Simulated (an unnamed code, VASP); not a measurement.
Two plane-wave programs on HfS2

The input INCAR:

```
SYSTEM = HfS2
ALGO = Normal ; EDIFF = 1E-6
EDIFFG = -0.01 ; ENCUT = 600
GGA = PE ; IBRION = 2
ISIF = 3 ; ISMEAR = -1
IVDW = 13 ; LASPH = .TRUE.
LCHARG = .FALSE. ; LREAL = .FALSE.
LWAVE = .FALSE. ; NELM = 100
NSW = 60 ; PREC = Accurate
SIGMA = 0.05
```

KPOINTS

```
k-points
0
G
  8 8 5
  0 0 0
```

File POSCAR:

```
HfS2
1.0
    3.6396641800      0.0000000000      0.0000000000
   -1.8198320900      3.1520416411      0.0000000000
    0.0000000000      0.0000000000      6.0555624700
Hf S
1 2
Direct
    0.0000000000      0.0000000000      0.0000000000
    0.3333333333      0.6666666667      0.2360479500
    0.6666666667      0.3333333333      0.7639520500
```

File input.yaml:

```yaml
crystal:
  lattice:
    - [3.63966418, 0.0, 0.0]
    - [-1.81983209, 3.1520416411, 0.0]
    - [0.0, 0.0, 6.05556247]
  atoms:
    - { symbol: Hf, position: [0.0, 0.0, 0.0] }
    - { symbol: S, position: [0.3333333333, 0.6666666667, 0.23604795] }
    - { symbol: S, position: [0.6666666667, 0.3333333333, 0.76395205] }
hamiltonian:
  xc: pbe
  pseudopotentials: { kind: paw }
  dispersion: d4
kpoints:
  mp_grid: { grid: [8, 8, 5] }
scf:
  occupations: { method: fermi_dirac, width: 0.05 }
output:
  forces: true
  stress: true
relax:
  f_tol: 0.01
  max_steps: 40
  cell: { stress_tol: 0.05 }
```

The cell is a database's computed one.

Alike in both runs: task relaxation of cell and atoms; functional PBE; dispersion D4; k mesh 8 × 8 × 5; occupations fermi-dirac, width 0.05 eV; no spin polarisation.

|  | VASP | unnamed code |
| --- | --- | --- |
| version | VASP 6.6.1 | unnamed code |
| potentials or method | VASP PAW PBE potentials, release 64 (Hf_pv, S) | unnamed-code PAW |
| plane-wave cutoff (eV) | 600 | 420 |
| valence electrons in the cell | 22 | 38 |

```csv
,VASP,unnamed code,unnamed code less VASP
relaxed volume (Å³/atom),22.05,22.14,+0.089
relaxed cell length with the largest relative difference (Å),3.611,3.617,+0.0056
energy change over the relaxation (meV/atom),-5,-5,+0.2
```

The two sets of potentials don't hold the same shells in valence.

Caveats: the plane-wave basis is chosen anew once the cell has moved, so the energies of steps on either side of that aren't comparable (unnamed code). A k mesh can miss the band edges.

Cost of the runs:

- unnamed code: 12 s of wall time on 2 threads of an Intel Xeon Platinum 8488C (Sapphire Rapids), started by `dft run input.yaml --threads 2 --pin off --max-ram 5632MiB --backend cpu --events-out ev --progress --plain --runs-dir out`.

Each time is that of a single run on a shared host, so it is rough. The unnamed code's time covers its whole relaxation, of 7 steps. The unnamed code was a development build. These times show the scale of the cost.
